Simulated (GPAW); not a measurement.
# Cu3Sn (Fm-3m) in GPAW: reference runs

Aim: a first look at Cu3Sn with PBEsol, on the cell as given.

Everything below comes from runs of GPAW 26.7.0. Logs are shortened: lines on timing, memory, paths and dates and some standing lists are left out, and cuts for length are marked. The log counts tension as positive stress, the text compression.

## Step 1: The structure

Symmetry: Fm-3m, No. 225, cubic system. Conventional cell: a = 6.166 Å, b = 6.166 Å, c = 6.166 Å, α = 90.00°, β = 90.00°, γ = 90.00°. Sn (site symmetry m-3m) has 8 Cu at 2.67 Å as nearest neighbours. Cu (site symmetry -43m) has 4 Sn at 2.67 Å and 4 Cu at 2.67 Å as nearest neighbours. Cu (site symmetry m-3m) has 8 Cu at 2.67 Å as nearest neighbours.

The cell comes from a database or a generator and needn't be the stable form of this composition.

## Step 2: Single point, PBEsol

Contents of run.py:

```python
from ase import Atoms
from ase.dft.bandgap import bandgap
from ase.io import write
from ase.units import Bohr, GPa
from gpaw import GPAW, PW, setup_paths
from gpaw.elf import elf_from_dft_calculation

setup_paths.insert(0, '.')

atoms = Atoms(['Sn', 'Cu', 'Cu', 'Cu'],
              cell=[[0.0, 3.083025, 3.083025],
                    [3.083025, 0.0, 3.083025],
                    [3.083025, 3.083025, 0.0]],
              scaled_positions=[[0.0, 0.0, 0.0],
                                [0.25, 0.25, 0.25],
                                [0.75, 0.75, 0.75],
                                [0.5, 0.5, 0.5]],
              pbc=True)

calc = GPAW(mode=PW(600),
            xc='PBEsol',
            kpts={'size': (8, 8, 8), 'gamma': True},
            occupations={'name': 'fermi-dirac', 'width': 0.05},
            nbands=42,
            convergence={'density': 1e-05, 'energy': 1e-05},
            maxiter=150,
            txt='gpaw.txt')
atoms.calc = calc
energy = atoms.get_potential_energy()
forces = atoms.get_forces()
stress = atoms.get_stress()
calc.write('gs.gpw')
write('result.traj', atoms)
print(f'Energy: {energy:.6f} eV')
print('Forces (eV/A):')
print(forces.round(4))
print('Stress (GPa):', (stress / GPa).round(3))
print('Fermi level:', round(calc.get_fermi_level(), 4), 'eV')
print(f'Gap: {bandgap(calc)[0]:.4f} eV, direct: {bandgap(calc, direct=True)[0]:.4f} eV')

# fields on the real-space grid
write('density.cube', atoms, data=calc.get_pseudo_density() * Bohr**3)
write('potential.cube', atoms, data=calc.get_electrostatic_potential())
write('elf.cube', atoms, data=elf_from_dft_calculation(calc).data)
```

Potentials or basis: PAW data sets generated in the run's folder for this functional, pw.

Command:

```bash
$ gpaw-setup -f PBEsol Cu Sn
$ OMP_NUM_THREADS=1 python run.py
```

gpaw.txt:

```text
__  _  _
 | _ |_)|_||  |
 |__||  | ||/\| - 26.7.0

Input parameters:
  mode=PW(ecut=600.0),
  convergence={'density': 1e-05, 'energy': 1e-05},
  kpts=MonkhorstPack(size=(8, 8, 8), gamma=True),
  maxiter=150,
  nbands=42,
  occupations=Occupations(name='fermi-dirac', width=0.05),
  xc=XC(name='PBEsol')

Diagonalizing LCAO Hamiltonian
Converting LCAO to pw mode

                     Cu

                Cu

            Cu

       Sn

Atoms  # Å, Bohr magnetons
|   | symbol |        x |        y |        z |    initial magnetic moments |
|---|--------|----------|----------|----------|-----------------------------|
| 0 |     Sn | 0.000000 | 0.000000 | 0.000000 | ( 0.0000,  0.0000,  0.0000) |
| 1 |     Cu | 1.541513 | 1.541513 | 1.541513 | ( 0.0000,  0.0000,  0.0000) |
| 2 |     Cu | 4.624538 | 4.624538 | 4.624538 | ( 0.0000,  0.0000,  0.0000) |
| 3 |     Cu | 3.083025 | 3.083025 | 3.083025 | ( 0.0000,  0.0000,  0.0000) |

Unit cell  # Å
| periodic |        x |        y |        z |  lengths |    angles |
|----------|----------|----------|----------|----------|-----------|
|      yes | 0.000000 | 3.083025 | 3.083025 | 4.360056 | 60.000000 |
|      yes | 3.083025 | 0.000000 | 3.083025 | 4.360056 | 60.000000 |
|      yes | 3.083025 | 3.083025 | 0.000000 | 4.360056 | 60.000000 |

Number of symmetries: 48
Symmetry operations  # r_c * U_cc + t_c -> r_c
|    | kind |            matrix            |
|----|------|------------------------------|
|  0 |  σ   |  1, 0, 0,  1, 0,-1,  1,-1, 0 |
|  1 |  C2  |  1, 0, 0,  1,-1, 0,  1, 0,-1 |
|  2 |  E   |  1, 0, 0,  0, 1, 0,  0, 0, 1 |
|  3 |  σ   |  1, 0, 0,  0, 0, 1,  0, 1, 0 |
|  4 |  C4  |  1, 0,-1,  1, 0, 0,  1,-1, 0 |
|  5 |  S6  |  1, 0,-1,  1,-1, 0,  1, 0, 0 |
|  6 |  σ   |  1, 0,-1,  0, 1,-1,  0, 0,-1 |
|  7 |  C3  |  1, 0,-1,  0, 0,-1,  0, 1,-1 |
|  8 |  S6  |  1,-1, 0,  1, 0, 0,  1, 0,-1 |
|  9 |  C4  |  1,-1, 0,  1, 0,-1,  1, 0, 0 |
| 10 |  C3  |  1,-1, 0,  0,-1, 1,  0,-1, 0 |
| 11 |  σ   |  1,-1, 0,  0,-1, 0,  0,-1, 1 |
| 12 |  σ   |  0, 1, 0,  1, 0, 0,  0, 0, 1 |
| 13 |  C4  |  0, 1, 0,  0, 1,-1, -1, 1, 0 |
| 14 |  C3  |  0, 1, 0,  0, 0, 1,  1, 0, 0 |
| 15 |  S6  |  0, 1, 0, -1, 1, 0,  0, 1,-1 |
| 16 |  C2  |  0, 1,-1,  1, 0,-1,  0, 0,-1 |
| 17 |  σ   |  0, 1,-1,  0, 1, 0, -1, 1, 0 |
| 18 |  S4  |  0, 1,-1,  0, 0,-1,  1, 0,-1 |
| 19 |  C4  |  0, 1,-1, -1, 1, 0,  0, 1, 0 |
| 20 |  C3  |  0, 0, 1,  1, 0, 0,  0, 1, 0 |
| 21 |  σ   |  0, 0, 1,  0, 1, 0,  1, 0, 0 |
| 22 |  S6  |  0, 0, 1,  0,-1, 1, -1, 0, 1 |
| 23 |  C4  |  0, 0, 1, -1, 0, 1,  0,-1, 1 |
| 24 |  S4  |  0, 0,-1,  1, 0,-1,  0, 1,-1 |
| 25 |  C3  |  0, 0,-1,  0, 1,-1,  1, 0,-1 |
| 26 |  C2  |  0, 0,-1,  0,-1, 0, -1, 0, 0 |
| 27 |  S6  |  0, 0,-1, -1, 0, 0,  0,-1, 0 |
| 28 |  S4  |  0,-1, 1,  1,-1, 0,  0,-1, 0 |
| 29 |  C4  |  0,-1, 1,  0, 0, 1, -1, 0, 1 |
| 30 |  C2  |  0,-1, 1,  0,-1, 0,  1,-1, 0 |
| 31 |  σ   |  0,-1, 1, -1, 0, 1,  0, 0, 1 |
| 32 |  C3  |  0,-1, 0,  1,-1, 0,  0,-1, 1 |
| 33 |  S6  |  0,-1, 0,  0, 0,-1, -1, 0, 0 |
| 34 |  S4  |  0,-1, 0,  0,-1, 1,  1,-1, 0 |
| 35 |  C2  |  0,-1, 0, -1, 0, 0,  0, 0,-1 |
| 36 |  C2  | -1, 1, 0,  0, 1, 0,  0, 1,-1 |
| 37 |  S6  | -1, 1, 0,  0, 1,-1,  0, 1, 0 |
| 38 |  S4  | -1, 1, 0, -1, 0, 1, -1, 0, 0 |
| 39 |  C3  | -1, 1, 0, -1, 0, 0, -1, 0, 1 |
[... 75 lines left out ...]
    |    s |        |      16.628 |    1.201 |
    |    p |        |      23.501 |    1.270 |
    |    d |        |       1.413 |    1.185 |

    Using partial waves for Sn as LCAO basis

  Cu:
    name:    Copper
    Z:       29.0
    valence: 11
    core:    18
    charge:  0.0  # [|e|]
    compensation charges:
      type: gauss
      rc: 0.33  # [Å]
      lmax: 2
    cutoffs:
      filter: 2.06  # [Å]
      core: 2.43  # [Å]
    projectors
    | kind |    occ | energy [eV] | rcut [Å] |
    |------|--------|-------------|----------|
    |   4s |  1.000 |      -4.607 |    1.164 |
    |   4p |  0.000 |      -0.637 |    1.164 |
    |   3d | 10.000 |      -5.060 |    1.058 |
    |    s |        |      22.604 |    1.164 |
    |    p |        |      26.574 |    1.164 |
    |    d |        |      22.151 |    1.058 |

    Using partial waves for Cu as LCAO basis

Reference energy: -302889.344815  # eV

eigensolver:
  PPCG
  Converge bands: occupied
  niter=2

density mixing:
  MSR1-Mixer
  Pratt-step length: 0.05
  Maximum mixing coefficient: 0.75
  Old densities: 10
  SVD Regularization: 0.005
  Good broyden scale: 1.0
  Trust region scale: 1.0
  Backstep threshold: 4.0
  History deletion threshold: 6.0
  Fourier metric: weight=20.0, sigma=0.015

occupation numbers:
  Fermi-Dirac:
    width: 0.0500  # eV

poisson solver:
  ecut: 4800.0  # eV

xc functional:
  name: PBEsol with 2 nearest neighbor stencil

convergence criteria:
- Maximum integral of absolute [dens]ity change: 1e-05 electrons / valence electron
- Maximum [total energy] change in last 3 cyles: 1e-05 eV / valence electron
- Maximum integral of absolute [eigenst]ate change: 4e-08 eV^2 / valence electron
maximum number of iterations: 150

SCF iterations
|iter     | |      energy | eigst |  dens |
|---------|-|-------------|-------|-------|
|iter:   1| |  -19.927563 | +0.39 |       |
|iter:   2| |  -18.797896 | -1.72 | -1.02 |
|iter:   3| |  -17.168283 | -1.20 | -1.10 |
|iter:   4| |  -17.010404 | -2.53 | -1.74 |
|iter:   5| |  -17.000803 | -3.33 | -1.95 |
|iter:   6| |  -16.985277 | -3.64 | -2.09 |
|iter:   7| |  -16.984238 | -4.56 | -2.69 |
|iter:   8| |  -16.984218 | -5.59 | -3.34 |
|iter:   9| |  -16.984226c| -6.50 | -3.83 |
|iter:  10| |  -16.984227c| -7.85c| -4.54 |
|iter:  11| |  -16.984227c| -8.15c| -4.82 |
|iter:  12| |  -16.984227c| -9.25c| -5.61c|

Converged in 12 steps
Energy contributions relative to reference atoms: (reference = -302889.344815)

Energy contributions:
  Kinetic:         -34.131525
  Coulomb:          27.730612
  Zero:              0.081325
  External:          0.000000
  Xc:              -10.659422
  Entropy:          -0.010436
  Spinorbit:         0.000000
  ----------------------------
  Free energy:     -16.989445
  Extrapolated:    -16.984227

dipole moment: (-20.773213, -20.773213, -20.773213)  # |e|*Ang

Fermi level: 8.686
Eigenvalues  # (at kpt = [0.000, 0.000, 0.000])
| band index |      eig [eV] | occ [0-2] |
|------------|---------------|-----------|
|          0 |       -12.955 |     2.000 |
|        ... |               |           |
|         13 |         5.091 |     2.000 |
|         14 |         5.851 |     2.000 |
|         15 |         5.851 |     2.000 |
|         16 |         5.851 |     2.000 |
|         17 |         5.878 |     2.000 |
|         18 |         5.878 |     2.000 |
[... 8 lines left out ...]
|         27 |        12.021 |     0.000 |
|         28 |        12.646 |     0.000 |
|        ... |               |           |
|         41 |        32.034 |     0.000 |

No gap
No difference between direct/indirect transitions

Forces  # eV/Ang
|        x |        y |        z |
|----------|----------|----------|
|  0.00000 | -0.00000 | -0.00000 |  # Sn   0
| -0.00000 | -0.00000 |  0.00000 |  # Cu   1
| -0.00000 | -0.00000 | -0.00000 |  # Cu   2
|  0.00000 | -0.00000 |  0.00000 |  # Cu   3

Stress tensor  # eV/Ang^3
|         x |         y |        z |
|-----------|-----------|----------|
|  0.034395 | -0.000000 | 0.000000 |
| -0.000000 |  0.034395 | 0.000000 |
|  0.000000 |  0.000000 | 0.034395 |

# Writing to gs.gpw (mode='')
```

stdout:

```text
Energy: -16.984227 eV
Forces (eV/A):
[[ 0. -0. -0.]
 [-0. -0.  0.]
 [-0. -0. -0.]
 [ 0. -0.  0.]]
Stress (GPa): [ 5.511  5.511  5.511  0.     0.    -0.   ]
Fermi level: 8.6861 eV
Gap: 0.0000 eV, direct: 0.0000 eV
```

Wall time 64 s (1 thread of Arm Neoverse V1, shared host); peak memory 0.21 GiB.

What came out:

- Free energy: -16.9894 eV
- Pressure: -5.5 GPa
- Band gap on the k mesh: none (metal or under the smearing width)

Levels at points of the mesh, in eV from the Fermi level:
```
           k point  band 21  band 22  band 23  band 24  band 25  band 26  band 27  band 28
(0.00, 0.00, 0.00)    -2.58     1.33     2.17     2.17     2.17     3.34     3.34     3.34
(0.50, 0.50, 0.00)    -2.55    -2.53    -2.48    -2.48     0.36     1.15     9.32     9.32
(0.50, 0.50, 0.50)    -2.59    -2.42     1.22     1.22     1.25     2.23     2.23     3.47
```

Caveat: with these Cu and Au data sets, volumes or pressures lay over 1.5 % or 2 GPa off other programs in two to four cells of ten.

## Step 3: Equation of state, PBEsol

Contents of run.py:

```python
from ase import Atoms
from ase.eos import EquationOfState
from ase.io import Trajectory
from ase.units import GPa
from gpaw import GPAW, PW, setup_paths

setup_paths.insert(0, '.')

atoms = Atoms(['Sn', 'Cu', 'Cu', 'Cu'],
              cell=[[0.0, 3.083025, 3.083025],
                    [3.083025, 0.0, 3.083025],
                    [3.083025, 3.083025, 0.0]],
              scaled_positions=[[0.0, 0.0, 0.0],
                                [0.25, 0.25, 0.25],
                                [0.75, 0.75, 0.75],
                                [0.5, 0.5, 0.5]],
              pbc=True)

traj = Trajectory('eos.traj', 'w')
volumes, energies = [], []
for x in [0.94, 0.96, 0.98, 1.0, 1.02, 1.04, 1.06]:
    a = atoms.copy()
    a.set_cell(atoms.cell * x**(1 / 3), scale_atoms=True)
    calc = GPAW(mode=PW(600),
                xc='PBEsol',
                kpts={'size': (8, 8, 8), 'gamma': True},
                occupations={'name': 'fermi-dirac', 'width': 0.05},
                nbands=42,
                convergence={'density': 1e-05, 'energy': 1e-05},
                maxiter=150,
                txt=f'eos-{x:.2f}.txt')
    a.calc = calc
    energies.append(a.get_potential_energy(force_consistent=True))
    volumes.append(a.get_volume())
    p = -a.get_stress()[:3].mean() / GPa
    calc.write(f'eos-{x:.2f}.gpw')
    traj.write(a)
    print(f'{x:.2f} {volumes[-1]:10.4f} A^3 {energies[-1]:14.6f} eV {p:9.3f} GPa', flush=True)

v0, e0, B = EquationOfState(volumes, energies, eos='birchmurnaghan').fit()
print(f'V0 = {v0:.4f} A^3, E0 = {e0:.6f} eV, B0 = {B / GPa:.2f} GPa')
```

Potentials or basis: PAW data sets generated in the run's folder for this functional, pw.

Command:

```bash
$ gpaw-setup -f PBEsol Cu Sn
$ OMP_NUM_THREADS=1 python run.py
```

Wall time 7 min (1 thread of Arm Neoverse V1, shared host); peak memory 0.36 GiB.

It converged, with:

```
Equilibrium volume                      : 13.97 Å³/atom
Bulk modulus                            : 127 GPa
Pressure derivative of the bulk modulus : 5.2
```

Energy against volume, from the lowest point:
| volume (Å³/atom) | energy (meV/atom) |
| --- | --- |
| 13.773 | 0.85 |
| 14.066 | 0.00 |
| 14.359 | 3.82 |
| 14.652 | 11.75 |
| 14.945 | 23.27 |
| 15.238 | 37.93 |
| 15.531 | 55.37 |

Caveat: with these Cu and Au data sets, volumes or pressures lay over 1.5 % or 2 GPa off other programs in two to four cells of ten.
